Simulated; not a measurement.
The following input was run with an electronic-structure code.

```yaml
crystal:
  lattice:
    - [2.3285965545, -4.1295860932, 0.0]
    - [2.3285965545, 4.1295860932, 0.0]
    - [0.0, 0.0, 7.9374010195]
  atoms:
    - { symbol: In, position: [0.3276327529, 0.6723672471, 0.4870782961] }
    - { symbol: In, position: [0.6723672471, 0.3276327529, 0.9870782961] }
    - { symbol: Sb, position: [0.33731982, 0.66268018, 0.8629217039] }
    - { symbol: Sb, position: [0.66268018, 0.33731982, 0.3629217039] }
basis:
  ecutwfc: 420
kpoints:
  mp_grid: { grid: [10, 10, 6] }
hamiltonian:
  xc: pbe
scf:
  occupations: { method: gaussian, width: 0.1 }
output:
  forces: true
  stress: true
  eigenvalues: true
  write_density: true
  write_potential: true
  elf: true
  volumetric_format: npy
```

Command:
```bash
dft run input.yaml --threads 1 --pin off --max-ram 1331MiB --backend cpu --events-out ev --progress --plain --runs-dir out
```

Level of theory: DFT PBE, scalar-relativistic, plane waves, PAW.

From the run's log, abridged (iterations and final results):

```
SCF iter   1: F=—  HF=-24165.079010 eV  |F-HF|=—  |Δ(HF+E_count)|=         —  Δρ=1.35e-3  dr2=6.18e-3  ethr=1.77e-3  ⟨swp⟩=6.4  Hψ=17566  notcnv=0
SCF iter   2: F=—  HF=-24165.074115 eV  |F-HF|=—  |Δ(HF+E_count)|=   4.90e-3  Δρ=7.87e-4  dr2=1.69e-3  ethr=1.10e-5  ⟨swp⟩=2.1  Hψ=7480  notcnv=0
SCF iter   3: F=—  HF=-24165.074193 eV  |F-HF|=—  |Δ(HF+E_count)|=   7.82e-5  Δρ=3.35e-4  dr2=1.82e-4  ethr=3.02e-6  ⟨swp⟩=2.0  Hψ=6272  notcnv=0
SCF iter   4: F=—  HF=-24165.074264 eV  |F-HF|=—  |Δ(HF+E_count)|=   7.10e-5  Δρ=1.59e-4  dr2=4.34e-5  ethr=3.25e-7  ⟨swp⟩=3.0  Hψ=6408  notcnv=0
SCF iter   5: F=—  HF=-24165.074313 eV  |F-HF|=—  |Δ(HF+E_count)|=   4.90e-5  Δρ=6.79e-5  dr2=4.70e-6  ethr=7.75e-8  ⟨swp⟩=2.0  Hψ=6273  notcnv=0
SCF iter   6: F=—  HF=-24165.074312 eV  |F-HF|=—  |Δ(HF+E_count)|=   7.59e-7  Δρ=1.18e-5  dr2=1.67e-7  ethr=8.38e-9  ⟨swp⟩=3.0  Hψ=7532  notcnv=0
SCF iter   7: F=-24165.074312 eV  HF=-24165.074312 eV  |F-HF|=1.21e-8  |Δ(HF+E_count)|=   1.68e-7  Δρ=3.25e-6  dr2=1.31e-8  ethr=1.79e-10  ⟨swp⟩=13.7  Hψ=31583  notcnv=0
SCF 1 converged in 7 iterations: F = -24165.074312 eV  dr2 = 1.31e-8
SCF converged after 7 iterations
Free energy (F): -24165.074312 eV
Harris-Foulkes:  -24165.074312 eV  (|F-HF|=1.21e-8)
Internal energy: -24165.073936 eV  (E = F + TS)
E sigma→0 (E₀):  -24165.074124 eV
Entropy (-TS):   -0.000376 eV (-0.094 meV/atom)
Fermi energy:    6.085460 eV
--- Per-component energies (eV) ---
  E_band       = -586.761596
  E_kinetic    = 896.223578
  E_local      = -6701.419828  (includes V_loc(G=0)·N_el)
  E_nonlocal   = 1459.070870
  E_hartree    = 2872.754217
  E_xc         = -705.119198
  E_vxc        = -387.870854  (∫ρ·V_xc dr)
  E_paw        = -17461.808646  (= ΣΔE_a)
  E_vpaw       = -1598.281064  (= ΣTr[D̂ρ^β])
  E_aug_tail   = 0.000049  (compensation charges beyond the density's cutoff)
  E_ewald      = -4524.774978
  E_smearing   = -0.000376  (= −TS)
--- Forces (eV/Å), atoms counted from 1 ---
  atom   1  In     0.00000000    -0.17272802     0.17612440
  atom   2  In     0.00000000     0.17272802     0.17612440
  atom   3  Sb     0.00000000    -0.15269876    -0.17611833
  atom   4  Sb     0.00000000     0.15269876    -0.17611833
--- Stress (GPa, compression-positive) ---
       -0.016321       0.000000       0.000000
        0.000000      -1.508175       0.000000
        0.000000       0.000000      -2.576484
  P = ⅓ Tr σ = -1.3670 GPa (-13.670 kbar)
--- Band table (eV; the first three rows and the last of 124) ---
  k-point 0: bands = ["-22.4211", "-22.4211", "-22.4178", "-22.4177", "-22.4148", "-22.4147", "-22.4083", "-22.4076", "-22.4073", "-22.4067", "-8.4291", "-8.4092", "-8.4043", "-8.4029", "-8.4003", "-8.3980", "-8.3533", "-8.3512", "-8.3475", "-8.3474", "-4.0536", "-3.0566", "0.9597", "5.1072", "5.2335", "5.2802", "5.9732", "6.0387", "6.0522", "6.3333", "8.8600", "8.9491", "9.0916", "10.1718"]
  k-point 1: bands = ["-22.4211", "-22.4211", "-22.4178", "-22.4177", "-22.4148", "-22.4147", "-22.4083", "-22.4076", "-22.4072", "-22.4067", "-8.4274", "-8.4087", "-8.4048", "-8.4039", "-8.4010", "-8.3983", "-8.3528", "-8.3509", "-8.3477", "-8.3476", "-4.0042", "-3.1518", "1.1672", "4.4617", "5.2577", "5.2778", "5.9679", "5.9820", "6.3872", "6.5240", "8.9426", "8.9556", "9.1709", "10.0614"]
  k-point 2: bands = ["-22.4211", "-22.4211", "-22.4177", "-22.4177", "-22.4148", "-22.4147", "-22.4081", "-22.4078", "-22.4071", "-22.4068", "-8.4227", "-8.4097", "-8.4071", "-8.4028", "-8.4027", "-8.3995", "-8.3517", "-8.3500", "-8.3487", "-8.3481", "-3.8607", "-3.3801", "1.7282", "3.4698", "5.3817", "5.4046", "5.7882", "5.8059", "6.5436", "6.8673", "9.1618", "9.3358", "9.3834", "9.7924"]
  k-point 123: bands = ["-22.4205", "-22.4205", "-22.4181", "-22.4181", "-22.4142", "-22.4142", "-22.4080", "-22.4080", "-22.4064", "-22.4064", "-8.4473", "-8.4473", "-8.3906", "-8.3906", "-8.3829", "-8.3829", "-8.3534", "-8.3534", "-8.3473", "-8.3473", "-2.7675", "-2.7675", "0.7624", "0.7624", "4.4205", "4.4205", "4.6472", "4.6472", "6.9921", "6.9921", "8.5851", "8.5851", "11.4642", "11.4642"]
```

The calculation finished and met its thresholds.

Time and hardware: the PBE single point behind this (4 atoms in its input) took 92 s on one thread (processor not recorded). The program was a development build.
